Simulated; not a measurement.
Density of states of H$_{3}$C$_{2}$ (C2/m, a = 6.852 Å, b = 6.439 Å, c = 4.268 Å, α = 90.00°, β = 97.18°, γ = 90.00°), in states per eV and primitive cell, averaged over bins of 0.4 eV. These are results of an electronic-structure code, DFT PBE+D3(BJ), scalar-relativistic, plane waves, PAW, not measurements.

Settings: cutoff 420 eV, Γ-centred mesh 6×6×6 on the computed 10-atom cell, Gaussian smearing of 0.02 eV; no spin polarisation.

The cell is relaxed at this level. The states (both spins) are summed by tetrahedra on a 9×9×9 mesh at the self-consistent density. Energies are bin centres; the table starts no lower than −8 eV and ends at 6 eV, or lower where the solved bands end.

The gap is 4.66 eV at this level, with the zero inside it.

| E − E_F (eV) | total | C 2p | H 1s | C 2s |
| --- | --- | --- | --- | --- |
| -7.85 | 3.46 | 2.47 | 0.87 | 0.03 |
| -7.45 | 7.56 | 5.73 | 1.59 | 0.12 |
| -7.05 | 6.33 | 4.33 | 1.89 | 0.03 |
| -6.65 | 7.29 | 4.80 | 2.41 | 0.01 |
| -6.25 | 0.08 | 0.05 | 0.03 | 0.00 |
| -5.85 | 0.00 | 0.00 | 0.00 | 0.00 |
| -5.45 | 0.00 | 0.00 | 0.00 | 0.00 |
| -5.05 | 0.00 | 0.00 | 0.00 | 0.00 |
| -4.65 | 0.00 | 0.00 | 0.00 | 0.00 |
| -4.25 | 0.00 | 0.00 | 0.00 | 0.00 |
| -3.85 | 0.11 | 0.09 | 0.01 | 0.00 |
| -3.45 | 2.93 | 2.54 | 0.38 | 0.01 |
| -3.05 | 3.11 | 2.69 | 0.40 | 0.01 |
| -2.65 | 3.61 | 3.16 | 0.43 | 0.01 |
| -2.25 | 0.25 | 0.22 | 0.03 | 0.00 |
| -1.85 | 0.00 | 0.00 | 0.00 | 0.00 |
| -1.45 | 0.00 | 0.00 | 0.00 | 0.00 |
| -1.05 | 0.00 | 0.00 | 0.00 | 0.00 |
| -0.65 | 0.00 | 0.00 | 0.00 | 0.00 |
| -0.25 | 0.00 | 0.00 | 0.00 | 0.00 |
| 0.15 | 0.00 | 0.00 | 0.00 | 0.00 |
| 0.55 | 0.00 | 0.00 | 0.00 | 0.00 |
| 0.95 | 0.00 | 0.00 | 0.00 | 0.00 |
| 1.35 | 0.00 | 0.00 | 0.00 | 0.00 |
| 1.75 | 0.00 | 0.00 | 0.00 | 0.00 |
| 2.15 | 0.00 | 0.00 | 0.00 | 0.00 |
| 2.55 | 0.68 | 0.29 | 0.23 | 0.07 |
| 2.95 | 2.35 | 1.24 | 0.68 | 0.13 |
| 3.35 | 3.76 | 2.12 | 1.02 | 0.17 |
| 3.75 | 3.66 | 2.25 | 0.88 | 0.16 |
| 4.15 | 2.15 | 0.91 | 0.59 | 0.28 |
| 4.55 | 1.57 | 0.30 | 0.47 | 0.29 |
| 4.95 | 2.18 | 0.53 | 0.60 | 0.23 |
| 5.35 | 2.07 | 0.42 | 0.55 | 0.23 |
| 5.75 | 2.42 | 0.48 | 0.61 | 0.19 |

The columns after the total are the Löwdin projections on the occupied valence shells of the potentials. The rest of the total lies in shells that are empty in the free atom, which aren't projected, and between the atoms.

Cost: 1 run of about 2.8 core-minutes, on Intel Xeon Platinum 8488C (Sapphire Rapids) (shared hosts).